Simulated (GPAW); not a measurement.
The system is NiO2.

```
Ni O
1.0
     2.79878    0.00000    0.00000
    -1.39939    2.42382    0.00000
     0.00000    0.00000    4.61827
Ni O
1 2
Cartesian
  0.0000 0.0000 2.3091
  0.0000 1.6159 1.3576
  1.3994 0.8079 3.2607
```

The cell comes from a database or a generator and needn't be the stable form of this composition.

Base run:

```yaml
Program: GPAW 26.7.0
Functional: PBE
Potentials_or_basis: GPAW PAW data sets (gpaw-data 1.2.1)
Cutoff: 800 eV
Basis: pw
k_mesh: 11 × 11 × 6
Occupations: fermi-dirac, width 0.05 eV
Spin: collinear spin, ferromagnetic start
Starting_moments: "[1.0, 0.0, 0.0] μB"
```

Its results: band gap on the k mesh 0.99 eV, indirect (least direct gap 1.25 eV); pressure 6.9 GPa; net moment 0.00 μB per cell; largest force 0.260 eV/Å.

Question: The run is repeated on the same cell with these changes: functional from PBE to r4SCAN; k mesh from 11 × 11 × 6 to 7 × 7 × 4. What comes out?

Answer: Band gap on the k mesh 1.54 eV, indirect (least direct gap 1.76 eV); pressure -2.9 GPa; net moment 0.00 μB per cell; largest force 0.048 eV/Å.

Several settings changed at once, so the effect can't be laid on one alone.

Caveats: the stock nickel data set gives pressures a few GPa off other programs; the run has no moments, though such compounds are often magnetic; a magnetic state may lie lower; an odd mesh through Γ misses points on the zone boundary, where band edges often lie; the PAW data sets were made with another functional, which shifts forces and pressure a little (some runs).

Wall time of the runs with 3 atoms in the input: r4SCAN single point, 2 min on one thread of Arm Neoverse V2; PBE single point, 2.2 min on one thread of Arm Neoverse V1. This isn't a like-for-like benchmark. The hosts were shared, so the times are rough.
